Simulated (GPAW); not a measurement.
Crystal: CsI.

```
CELL_PARAMETERS angstrom
0.00000 3.85230 3.85230
3.85230 0.00000 3.85230
3.85230 3.85230 0.00000
ATOMIC_POSITIONS crystal
Cs 0.00000 0.00000 0.00000
I 0.50000 0.50000 0.50000
```

The cell comes from a database or a generator and needn't be the stable form of this composition.

The cell isn't the ideal one: volume scaled by 0.96.

```yaml
Program: GPAW 26.7.0
Task: relaxation of cell and atoms
Functional: PBE
Potentials_or_basis: GPAW PAW data sets (gpaw-data 1.2.1)
Cutoff: 600 eV
Basis: pw
k_mesh: 6 × 6 × 6
Occupations: gaussian, width 0.01 eV
Spin: no spin polarisation
```

At the start: pressure 0.6 GPa; volume 57.17 Å³/atom.

Task: How do energy, volume and symmetry change on relaxing?

Result: Over 4 steps the energy falls by 6.1 meV/atom and the volume is 60.69 Å³/atom (+6.2 %); space group Fm-3m (No. 225, to 0.05 Å).

The path:
```csv
step,energy change (eV),largest force (eV/Å),pressure (GPa),volume (Å³)
1,0.0000,0.0000,0.58,114.34
2,-0.0018,0.0000,0.53,114.85
3,-0.0122,0.0000,0.04,120.84
4,-0.0122,0.0000,0.00,121.38
```

Final structure:
```
Cs I
1.0
     0.00000    3.92979    3.92979
     3.92979    0.00000    3.92979
     3.92979    3.92979    0.00000
Cs I
1 1
Direct
  0.00000 0.00000 0.00000
  0.50000 0.50000 0.50000
```

Caveat: the real-space grid changes only in steps as the cell moves.

Timing: the PBE cell relaxation behind this (2 atoms in its input) needed 46 s on one thread of Arm Neoverse V2. The host was shared with other jobs, which can slow a run.
